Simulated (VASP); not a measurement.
The system is YSb.

```
Sb Y
1.0
     0.00000    3.09500    3.09500
     3.09500    0.00000    3.09500
     3.09500    3.09500    0.00000
Sb Y
1 1
Cartesian
  0.0000 0.0000 0.0000
  3.0950 3.0950 3.0950
```

* Program: VASP 6.6.1
* Task: relaxation of cell and atoms
* Functional: PBE
* Dispersion: D3(BJ)
* Potentials or basis: VASP PAW PBE potentials, release 64 (Sb, Y_sv)
* Cutoff: 600 eV
* k mesh: 8 × 8 × 8
* Occupations: fermi-dirac, width 0.05 eV
* Spin: no spin polarisation

At the start: pressure -1.9 GPa; volume 29.65 Å³/atom.

Problem. Where does the relaxation end?

Solution. Over 3 steps the energy falls by 5.5 meV/atom and the volume is 28.74 Å³/atom (-3.1 %); space group Fm-3m (No. 225, to 0.05 Å).

The path:
```csv
step,energy change (eV),largest force (eV/Å),pressure (GPa),volume (Å³)
1,0.0000,0.0000,-1.90,59.29
2,-0.0063,0.0000,1.36,56.33
3,-0.0111,0.0000,0.01,57.48
```

Final structure:
```yaml
crystal:
  lattice:
    - [0.00000, 3.06304, 3.06304]
    - [3.06304, 0.00000, 3.06304]
    - [3.06304, 3.06304, 0.00000]
  atoms:
    - { symbol: Sb, position: [0.00000, 0.00000, 0.00000] }
    - { symbol: Y, position: [0.50000, 0.50000, 0.50000] }
```

Caveat: pairwise dispersion overbinds metals, which lowers pressure and volume.

Run time: the PBE+D3(BJ) cell relaxation behind this (2 atoms in its input) took 67 s of wall time on one MPI rank of Intel Xeon Platinum 8259CL (Skylake/Cascade Lake). Command: `mpirun -np 1 vasp_std > vasp.out`. The host was shared with other jobs, which can slow a run.
